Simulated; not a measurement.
Computed with an electronic-structure code, DFT PBE, scalar-relativistic, plane waves, PAW. Settings: cutoff 420 eV, Γ-centred meshes spaced at most about 0.3 Å⁻¹, and about 0.25 Å⁻¹ or finer for metals (2π included), Gaussian smearing. No spin polarisation.

Temperature and zero-point effects are left out.

Two forms of InGaTe₂ were relaxed alike.

A.

```yaml
crystal:
  lattice:
    - [4.34386, 0.00000, 0.00000]
    - [0.00000, 4.34386, 0.00000]
    - [0.00000, 0.00000, 6.08798]
  atoms:
    - { symbol: In, position: [0.00000, 0.00000, 0.00000] }
    - { symbol: Ga, position: [0.50000, 0.50000, 0.50000] }
    - { symbol: Te, position: [0.50000, 0.50000, 0.00000] }
    - { symbol: Te, position: [0.00000, 0.00000, 0.50000] }
```

B.

```yaml
crystal:
  lattice:
    - [3.10299, 0.00000, 0.00000]
    - [0.00000, 3.10299, 0.00000]
    - [0.00000, 0.00000, 12.60717]
  atoms:
    - { symbol: In, position: [0.00000, 0.00000, 0.50000] }
    - { symbol: Ga, position: [0.00000, 0.00000, 0.00000] }
    - { symbol: Te, position: [0.00000, 0.00000, 0.24394] }
    - { symbol: Te, position: [0.00000, 0.00000, 0.75606] }
```

Task: Which would you expect to be lower, and how large is the difference?

Result: A is lower, by 297 meV/atom. A has In and Ga ordered on rock salt sites, space group P4/mmm (No. 123), 28.7 Å³/atom and no gap on its mesh; B has space group P4/mmm (No. 123), 30.3 Å³/atom and no gap. Counting Te atoms around Ga and In (those within 1.25 times the shortest such distance or 1.15 times the sum of covalent radii, 1.27 where that leaves under three; the shortest distance is added where it exceeds 1.18 times the sum of covalent radii), A has In 6, Ga 6 and B has In 2, Ga 2 from 3.1 Å. The denser one is the lower, and pressure would at first widen the difference. Both come from invented guesses. The lowest form computed isn't among them: it has space group I4/mcm (No. 140), 31.3 Å³/atom, is reached from a Materials Project cell and lies 59 meV/atom below the best shown.

Spin–orbit coupling, which can matter for Te, is left out. Cells relaxed within their symmetry can be saddle points. Some candidate types were left out of the draw beforehand, so a known form may be missing.
